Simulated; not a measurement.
**Single run: Al₂HgS₄**

The command:

```bash
dft run input.yaml --threads 1 --pin off --max-ram 2560MiB --backend cpu --events-out ev --progress --plain --runs-dir out
```

input.yaml:

```yaml
crystal:
  lattice:
    - [0.0, 5.527885, 0.0]
    - [5.527885, 0.0, 0.0]
    - [2.763942, 2.763942, -5.167283]
  atoms:
    - { symbol: Al, position: [0.5, 0.5, 0.0] }
    - { symbol: Hg, position: [0.0, 0.0, 0.0] }
    - { symbol: Al, position: [0.75, 0.25, 0.5] }
    - { symbol: S, position: [0.397, 0.417, 0.726] }
    - { symbol: S, position: [0.583, 0.123, 0.274] }
    - { symbol: S, position: [0.877, 0.857, 0.726] }
    - { symbol: S, position: [0.143, 0.603, 0.274] }
  symmetry: { tolerance: 0.0003 }
kpoints:
  mp_grid: { grid: [4, 4, 4], shift: [0, 0, 0] }
magnetization:
  spin_polarized: false
scf:
  occupations: { method: fermi_dirac }
  max_iter: 80
hamiltonian:
  pseudopotentials: { kind: paw }
  xc: pbe
basis:
  ecutwfc: "120 eV"
output:
  forces: true
  stress: true
  eigenvalues: true
```

Origin of the cell: a database entry, scaled a little.

The smearing width isn't typed, so it takes its default of 0.1 eV.

Output (shortened):

```
Warning: basis.ecutwfc = 120 eV is below the records' recommended 420 eV, and the density's cutoff is lower with it unless basis.ecutrho_ratio is high enough to keep the records' density cuto […]
Pseudopotentials: kind: paw
Pseudopotential: Al, paw, valence charge 3, recommended cutoff 420 eV (normal), Al.paw
Pseudopotential: Hg, paw, valence charge 20, recommended cutoff 420 eV (normal), Hg.paw
Pseudopotential: S, paw, valence charge 6, recommended cutoff 420 eV (normal), S.paw
Functional definition: PBE
  exchange = pbe_x(kappa = kappa, mu = beta*pi^2/3)
  correlation = pbe_c(beta = beta)
Crystal: 7 atoms, lattice volume = 157.899 Å³
Basis set: ecut = 120 eV, 461 PW (Γ), exchange–correlation on 40×40×48 points (8 copies of the dense FFT grid, shifted against one another)
Bands: 32, of which v1, the nominal top of the filled ones, is band 25 counted from 1 (24 counted from 0)
Symmetry: 4 space group operations
[… 8 lines left out …]
Initial density: superposition of atomic densities (neutral atoms: chi_scale 0, normalization atom), corrected by the library's trained network
Functional: x = pbe(κ = 0.804, μ = 0.219515), c = pbe(β = 0.066725)
SCF iter   1: F=—  HF=-18392.406507 eV  Δρ=2.74e-1  dr2=1.10e2
SCF iter   2: F=—  HF=-18362.312135 eV  Δρ=1.66e-1  dr2=4.29e1
SCF iter   3: F=—  HF=-18342.294016 eV  Δρ=2.83e-2  dr2=4.10e0  defer=7
SCF iter   4: F=—  HF=-18340.594906 eV  Δρ=9.02e-3  dr2=2.81e-1  defer=14
[… 2 lines left out …]
SCF iter   7: F=—  HF=-18340.483331 eV  Δρ=8.70e-5  dr2=2.14e-5  defer=15
SCF iter   8: F=—  HF=-18340.480229 eV  Δρ=3.74e-5  dr2=2.17e-6  defer=15
SCF iter   9: F=—  HF=-18340.480230 eV  Δρ=8.68e-6  dr2=1.29e-7  defer=15
SCF iter  10: F=-18340.480230 eV  HF=-18340.480230 eV  Δρ=2.36e-6  dr2=9.58e-9
SCF 1 converged in 10 iterations: F = -18340.480230 eV  dr2 = 9.58e-9
SCF converged after 10 iterations
Free energy (F): -18340.480230 eV
Harris-Foulkes:  -18340.480230 eV  (|F-HF|=1.20e-10)
Internal energy: -18340.480157 eV  (E = F + TS)
E sigma→0 (E₀):  -18340.480193 eV
Entropy (-TS):   -0.000073 eV (-0.010 meV/atom)
[… 19 lines left out …]
  atom   3  Al     0.000000    -0.000000     0.000000
  atom   4  S      0.674568     0.942279     1.128842
  atom   5  S      0.942279    -0.674568    -1.128842
  atom   6  S     -0.674568    -0.942279     1.128842
  atom   7  S     -0.942279     0.674568    -1.128842
  max |Σ_I F_I| component: 2.22e-16 eV/Å
--- Stress (GPa, compression-positive) ---
        5.865979      -0.000007      -0.000000
        0.000007       5.865979      -0.000000
       -0.000000      -0.000000       4.904528
  P = ⅓ Tr σ = 5.5455 GPa (55.455 kbar)
```

Q: Why shouldn't this run be trusted?

A: It holds a cutoff far too low: `basis.ecutwfc` typed as "120 eV". Self-consistency was reached. Its numbers aren't properties of the system.

The run took 2 s on 1 thread of Arm Neoverse V1 (shared host), peak memory 0.28 GiB, from the program's own first density.
